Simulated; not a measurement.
**MgTePb2O6, settings compared**

Input:

```yaml
crystal:
  lattice:
    - [0.0, 4.055883, 4.055883]
    - [4.055883, 0.0, 4.055883]
    - [4.055883, 4.055883, 0.0]
  atoms:
    - { symbol: O, position: [0.7392, 0.2608, 0.2608] }
    - { symbol: O, position: [0.2608, 0.7392, 0.2608] }
    - { symbol: O, position: [0.2608, 0.7392, 0.7392] }
    - { symbol: O, position: [0.7392, 0.2608, 0.7392] }
    - { symbol: O, position: [0.2608, 0.2608, 0.7392] }
    - { symbol: O, position: [0.7392, 0.7392, 0.2608] }
    - { symbol: Pb, position: [0.25, 0.25, 0.25] }
    - { symbol: Pb, position: [0.75, 0.75, 0.75] }
    - { symbol: Te, position: [0.5, 0.5, 0.5] }
    - { symbol: Mg, position: [0.0, 0.0, 0.0] }
  symmetry: { tolerance: 0.0003 }
kpoints:
  mp_grid: { grid: [4, 4, 4], shift: [0, 0, 0] }
magnetization:
  spin_polarized: false
scf:
  occupations: { method: fermi_dirac }
hamiltonian:
  pseudopotentials: { kind: paw }
  xc: pbe
basis:
  ecutwfc: 420
output:
  forces: true
  stress: true
  eigenvalues: true
```

The command:

```bash
dft run input.yaml --threads 1 --pin off --max-ram 2560MiB --backend cpu --events-out ev --progress --plain --runs-dir out
```

Origin of the cell: a database entry, scaled a little.

The smearing width isn't typed, so it takes its default of 0.1 eV.

Output of this run (shortened):

```
Pseudopotentials: kind: paw
Pseudopotential: O, paw, valence charge 6, recommended cutoff 420 eV (normal), O.paw
Pseudopotential: Pb, paw, valence charge 14, recommended cutoff 420 eV (normal), Pb.paw
Pseudopotential: Te, paw, valence charge 16, recommended cutoff 420 eV (normal), Te.paw
Pseudopotential: Mg, paw, valence charge 10, recommended cutoff 420 eV (normal), Mg.paw
Functional definition: PBE
  exchange = pbe_x(kappa = kappa, mu = beta*pi^2/3)
  correlation = pbe_c(beta = beta)
Crystal: 10 atoms, lattice volume = 133.440 Å³
Basis set: ecut = 420 eV, 2637 PW (Γ), exchange–correlation on 80×80×80 points (8 copies of the dense FFT grid, shifted against one another)
Bands: 55, of which v1, the nominal top of the filled ones, is band 45 counted from 1 (44 counted from 0)
Symmetry: 48 space group operations
[… 10 lines left out …]
Initial density: superposition of atomic densities (neutral atoms: chi_scale 0, normalization atom), corrected by the library's trained network
Functional: x = pbe(κ = 0.804, μ = 0.219515), c = pbe(β = 0.066725)
SCF iter   1: F=—  HF=-36120.470317 eV  Δρ=9.11e-4  dr2=3.01e-4
SCF iter   2: F=—  HF=-36120.470952 eV  Δρ=4.98e-4  dr2=1.68e-4  defer=1
SCF iter   3: F=—  HF=-36120.471281 eV  Δρ=2.05e-4  dr2=4.71e-5
SCF iter   4: F=—  HF=-36120.471331 eV  Δρ=3.46e-5  dr2=1.65e-6
SCF iter   5: F=—  HF=-36120.471332 eV  Δρ=8.20e-6  dr2=1.03e-7
SCF iter   6: F=-36120.471332 eV  HF=-36120.471332 eV  Δρ=2.34e-6  dr2=8.73e-9
SCF 1 converged in 6 iterations: F = -36120.471332 eV  dr2 = 8.73e-9
SCF converged after 6 iterations
Free energy (F): -36120.471332 eV
Harris-Foulkes:  -36120.471332 eV  (|F-HF|=5.52e-9)
Internal energy: -36120.471329 eV  (E = F + TS)
E sigma→0 (E₀):  -36120.471330 eV
Entropy (-TS):   -0.000003 eV (-0.000 meV/atom)
Fermi energy:    10.656833 eV
--- Per-component energies (eV) ---
  E_band       = -556.760394
  E_kinetic    = 1885.798823
  E_local      = -6233.926405  (includes V_loc(G=0)·N_el)
  E_nonlocal   = 774.672819
  E_hartree    = 2639.306763
  E_xc         = -1041.058354
  E_vxc        = -975.930315  (∫ρ·V_xc dr)
  E_paw        = -26711.875843  (= ΣΔE_a)
  E_vpaw       = -1286.000455  (= ΣTr[D̂ρ^β])
  E_aug_tail   = 0.014613  (compensation charges beyond the density's cutoff)
  E_ewald      = -7433.403745
  E_smearing   = -0.000003  (= −TS)
  Σ components = -36120.471332   (vs F -36120.471332, Δ=0.00e0)
--- Forces (eV/Å), atoms counted from 1 ---
  atom   1  O     -0.311001     0.000000    -0.000000
  atom   2  O     -0.000000    -0.311001     0.000000
  atom   3  O      0.311001    -0.000000    -0.000000
[… 2 lines left out …]
  atom   6  O      0.000000     0.000000     0.311001
  atom   7  Pb    -0.000000    -0.000000     0.000000
  atom   8  Pb    -0.000000     0.000000     0.000000
  atom   9  Te     0.000000     0.000000     0.000000
  atom  10  Mg    -0.000000     0.000000     0.000000
  max |Σ_I F_I| component: 3.38e-16 eV/Å
--- Stress (GPa, compression-positive) ---
       -0.696448       0.000000       0.000000
        0.000000      -0.696448       0.000000
       -0.000000      -0.000000      -0.696448
  P = ⅓ Tr σ = -0.6964 GPa (-6.964 kbar)
```

The same input was run again with these changes:

1. `scf.eigensolver.kind` default → davidson
2. `scf.mixing.algorithm` default → msr1; `scf.mixing.beta` default → 0.05; `scf.mixing.ndim` default → 16; `crystal.symmetry` { tolerance: 0.0003 } → { detect: false }
3. `kpoints.mp_grid.shift` [0, 0, 0] → [0.5, 0.5, 0.5]
4. `scf.lower_state_search` default → "off"

```json
{"run": "base", "end": "converged", "SCF iterations": "6", "P (GPa)": "-0.70", "max force component (eV/Å)": "0.311", "moment (μB)": "–", "ΔE(σ→0) (meV/atom)": "0"}
{"run": "1", "end": "converged", "SCF iterations": "6", "P (GPa)": "-0.70", "max force component (eV/Å)": "0.311", "moment (μB)": "–", "ΔE(σ→0) (meV/atom)": "0.00"}
{"run": "2", "end": "converged", "SCF iterations": "11", "P (GPa)": "-0.70", "max force component (eV/Å)": "0.311", "moment (μB)": "–", "ΔE(σ→0) (meV/atom)": "0.00"}
{"run": "3", "end": "converged", "SCF iterations": "6", "P (GPa)": "-0.70", "max force component (eV/Å)": "0.312", "moment (μB)": "–", "ΔE(σ→0) (meV/atom)": "-0.08"}
{"run": "4", "end": "converged", "SCF iterations": "6", "P (GPa)": "-0.70", "max force component (eV/Å)": "0.311", "moment (μB)": "–", "ΔE(σ→0) (meV/atom)": "0.00"}
```

Energies are compared only where functional, datasets, charge and starting cell are the same.

Caveats of the base run: no spin-orbit coupling, though heavy elements are present.

Run 3: the k mesh keeps only part of the crystal's symmetry.

The base run took 3.5 s of wall time on 1 CPU thread(s) of a shared host, from the program's own first density.
